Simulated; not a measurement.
Runs of the program on Pd. The structure is cubic, space group Fm-3m (No. 225). Conventional cell: a = 3.893 Å, b = 3.893 Å, c = 3.893 Å, α = 90.00°, β = 90.00°, γ = 90.00°. Pd (site symmetry m-3m) is surrounded by 12 Pd at 2.75 Å.

| task | level | potentials or basis | spin | U | fixed moment (μB) | cell | k mesh | cutoff (eV) | smearing | optics k mesh | broadening | start of the occupations | double counting | hubbard projectors | basis error allowed | other keys | gap on the mesh (eV) | pressure (GPa) | moment (μB) |
| --- | --- | --- | --- | --- | --- | --- | --- | --- | --- | --- | --- | --- | --- | --- | --- | --- | --- | --- | --- |
| elastic constants | SVWN5 | all-electron PAW datasets made for the crystal | collinear, program default start | - | 1.0 | as given | 16 × 16 × 16 | 280 | cold 0.1 eV | - | - | - | - | - | - | - | - | -4.2 | - |
| density of states | PBEsol-PBE | all-electron PAW datasets made for the crystal | collinear, ferromagnetic start | - | 1.0 | cell strained at random at fixed volume | 12 × 12 × 12 | 280 | fermi-dirac 0.1 eV | - | - | - | - | - | - | - | - | 0.2 | - |
| single point | r2SCAN+rVV10 | all-electron PAW datasets made for the crystal | off | - | - | as given | 12 × 12 × 12 | 260 | fermi-dirac 0.05 eV | - | - | - | - | - | - | - | none | -0.7 | - |
| atomic charges | revPBE+D3(BJ) | all-electron LAPW, inner shells corrected to Dirac's equation | collinear, ferromagnetic start | - | - | as given | 12 × 12 × 12 | 260 | cold 0.1 eV | - | - | - | - | - | 0.001 eV/atom | basis.ecutwfc = 260 | none | -4.2 | (a) |
| optical spectrum | PBEsol+D3(BJ) | all-electron LAPW, scalar-relativistic | collinear, random start | - | - | as given | 12 × 12 × 12 | 247 | fermi-dirac 0.05 eV | 12 × 12 × 12 | 0.2 eV | - | - | - | 0.002 eV/atom | - | none | - | 0.11 |
| single point | r2SCAN+D4+U | all-electron LAPW, scalar-relativistic | collinear, ferromagnetic start | Pd d U = 2 eV | - | cell strained at random at fixed volume | 12 × 12 × 12 | 273 | fermi-dirac 0.1 eV | - | - | low_spin | fll | ortho-atomic | 0.001 eV/atom | - | none | 2.6 | 0.39 |
| electron localisation function | RPBE-LYP | all-electron PAW datasets made for the crystal | off | - | - | as given | 12 × 12 × 12 | 260 | fermi-dirac 0.05 eV | - | - | - | - | - | - | - | none | 23.1 | - |
| single point | r2SCAN+U | all-electron LAPW, scalar-relativistic | collinear, ferromagnetic start | Pd d U = 8 eV | 1.0 | as given | 12 × 12 × 12 | 528 | fermi-dirac 0.1 eV | - | - | auto | fll | atomic | 0.002 eV/atom | hamiltonian.pseudopotentials.lapw.muffin_tin_radii = 0.963 | - | (b) | - |
| single point | PBE-PBEsol | all-electron PAW datasets made for the crystal | collinear, ferromagnetic start | - | - | volume scaled by 0.96 | 12 × 12 × 12 | 280 | gaussian 0.05 eV | - | - | - | - | - | - | - | none | 18.5 | 0.20 |
| atomic charges | BLYP | all-electron LAPW, scalar-relativistic | collinear, ferromagnetic start, moments held on the sites | - | - | as given | 12 × 12 × 12 | 266 | fermi-dirac 0.025 eV | - | - | - | - | - | 0.001 eV/atom | - | none | - | 0.46 |
| band structure | B88-PBE | all-electron LAPW, scalar-relativistic | off | - | - | cell strained at random at fixed volume | 12 × 12 × 12 | 283 | gaussian 0.1 eV | - | - | - | - | - | 0.001 eV/atom | - | - | 7.1 | - |

Fill in the values left out.

(a) 0.29; (b) 5.3.

Caveats: pairwise dispersion overbinds metals, which lowers pressure and volume (some runs); the total moment is fixed, so each spin has its own Fermi level (some runs); U is the effective U less J, on atomic orbitals that reach past the spheres (some runs); the U is typed as a test and isn't derived for this compound (some runs); a metal's response needs a denser mesh (some runs); the cell is more than 3 GPa from zero pressure, which shifts response properties (some runs); the program listed the state as in doubt (some runs).

A k mesh can miss the band edges, and the runs leave out spin-orbit coupling on Pd.

A gap of «none» marks a metal or a gap under the smearing width.

The runs don't all hold the same shells in valence.

Runs at the PBE level aren't shown here.

Timing: 11 timed runs behind this took 7 s to 8.9 min of wall time each (median 58 s), on one thread of various Arm Neoverse and Intel Xeon processors. For example: PBE-PBEsol single point, 11 s; B88-PBE band structure, 58 s; SVWN5 elastic-constant run, 2.5 min; r2SCAN+U single point, 5.7 min; r2SCAN+D4+U single point, 8.9 min. Launch command of the longest: `dft run input.yaml --threads 1 --pin off --max-ram 3072MiB --backend cpu --events-out ev --progress --plain --runs-dir out`. The times give a sense of scale, and aren't a controlled comparison. The hosts were shared, and the program was a development build.
